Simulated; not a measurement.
**ZrS: how the energy converges with the cutoff**

ZrS, P1, a = 3.655 Å, b = 3.640 Å, c = 3.694 Å, α, β, γ = 60.4°, 60.1°, 60.0°. The program: PBEsol, PAW, cutoff varied, Γ-centred 10×10×10 mesh on 2 atoms, Gaussian smearing 0.10 eV; no spin polarisation. Single points at one geometry with displaced atoms, the cutoff alone changed; ΔE is the energy at zero smearing over the run at 600 eV. The runs up to 350 eV lie under the cutoff recommended for these PAW datasets.

| cutoff (eV) | ΔE (meV/atom) |
| --- | --- |
| 200 | 874.29 |
| 250 | 136.06 |
| 300 | ? |
| 350 | 3.44 |
| 420 | 0.47 |

Assume ΔE falls exponentially with the cutoff, fit y = ln ΔE against x, the cutoff in eV, to the other rows, and predict the missing value.

y = 6.773, 4.913, 1.235, -0.755. Means x = 305.0, y = 3.0415; Σ(Δx)² = 29300, ΣΔxΔy = -1013; the slope is their ratio. y = 13.58 − 0.03456 x, a factor of ten per 67 eV. At 300 eV this gives ΔE = 24.83 meV/atom. The run gave 21.06, a ratio of 1.18. Between neighbouring rows the decay runs from a factor of ten per 62 eV to one per 81 eV, so one exponential is only a rough guide.

7 further runs of this set didn't finish or converge.

Cost: 6 runs of about 3.2 core-minutes in all, on Arm Neoverse V1 (shared hosts).